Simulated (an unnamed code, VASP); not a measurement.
**One calculation of LiH2N, two programs**

Contents of INCAR:

```
ALGO = Fast
EDIFF = 1E-6
ENCUT = 520
GGA = PE
ISIF = 2
ISMEAR = 0
LASPH = True
LCHARG = False
LREAL = Auto
LWAVE = False
NBANDS = 34
NELM = 100
PREC = Accurate
SIGMA = 0.01
```

KPOINTS

```
k-points
0
Gamma
  4 3 4
```

POSCAR

```
LiH2N
1.0
    3.8258710000      0.0000000000      0.0000000000
    0.0000000000      5.2999880000      0.0000000000
    0.0000000000      0.0000000000      4.7071090000
Li H N
4 8 4
Direct
    0.0720760000      0.7500000000      0.5000000000
    0.0720760000      0.7500000000      0.0000000000
    0.9279240000      0.2500000000      0.0000000000
    0.9279240000      0.2500000000      0.5000000000
    0.5000000000      0.5000000000      0.5000000000
    0.5000000000      0.5000000000      0.0000000000
    0.5000000000      0.0000000000      0.0000000000
    0.5000000000      0.0000000000      0.5000000000
    0.6364700000      0.7797610000      0.2500000000
    0.3635300000      0.2797610000      0.2500000000
    0.3635300000      0.2202390000      0.7500000000
    0.6364700000      0.7202390000      0.7500000000
    0.3157250000      0.0280340000      0.7500000000
    0.6842750000      0.5280340000      0.7500000000
    0.3157250000      0.4719660000      0.2500000000
    0.6842750000      0.9719660000      0.2500000000
```

Input for the unnamed code:

```yaml
crystal:
  lattice:
    - [3.825871, 0.0, 0.0]
    - [0.0, 5.299988, 0.0]
    - [0.0, 0.0, 4.707109]
  atoms:
    - { symbol: Li, position: [0.072076, 0.75, 0.5] }
    - { symbol: Li, position: [0.072076, 0.75, 0.0] }
    - { symbol: Li, position: [0.927924, 0.25, 0.0] }
    - { symbol: Li, position: [0.927924, 0.25, 0.5] }
    - { symbol: H, position: [0.5, 0.5, 0.5] }
    - { symbol: H, position: [0.5, 0.5, 0.0] }
    - { symbol: H, position: [0.5, 0.0, 0.0] }
    - { symbol: H, position: [0.5, 0.0, 0.5] }
    - { symbol: H, position: [0.63647, 0.779761, 0.25] }
    - { symbol: H, position: [0.36353, 0.279761, 0.25] }
    - { symbol: H, position: [0.36353, 0.220239, 0.7500000000000001] }
    - { symbol: H, position: [0.63647, 0.720239, 0.7500000000000001] }
    - { symbol: "N", position: [0.315725, 0.028034000000000003, 0.7500000000000001] }
    - { symbol: "N", position: [0.684275, 0.528034, 0.7500000000000001] }
    - { symbol: "N", position: [0.315725, 0.471966, 0.25] }
    - { symbol: "N", position: [0.684275, 0.9719659999999999, 0.25] }
basis:
  ecutwfc: 571.4391111657479
kpoints:
  mp_grid:
    grid: [4, 3, 4]
hamiltonian:
  xc: pbe
scf:
  convergence:
    dr2_threshold: 1.0e-07
  occupations:
    method: fixed
output:
  write_density: true
  dos:
    de: 0.1
    method: tetrahedron
    nscf_kmesh:
      kspacing: 0.2
  eigenvalues: true
```

Measurements of this composition are mostly on another form, of space group No. 82.

Alike in both runs: task single point; functional PBE; k mesh 4 × 3 × 4; no spin polarisation.

|  | VASP | unnamed code |
| --- | --- | --- |
| version | VASP 6.6.1 | unnamed code |
| potentials or method | VASP PAW PBE potentials, release 64 (Li_sv, H, N) | plane waves, PAW |
| plane-wave cutoff (eV) | 520 | 571 |
| occupations | gaussian, width 0.01 eV | fixed |
| valence electrons in the cell | 40 | 40 |

```csv
,VASP,unnamed code,unnamed code less VASP
gap on the k mesh at the Fermi level (eV),3.95,3.96,+0.004
```

Caveats: an odd mesh through Γ misses points on the zone boundary, where band edges often lie. As with any semilocal functional, this PBE gap is likely too small.
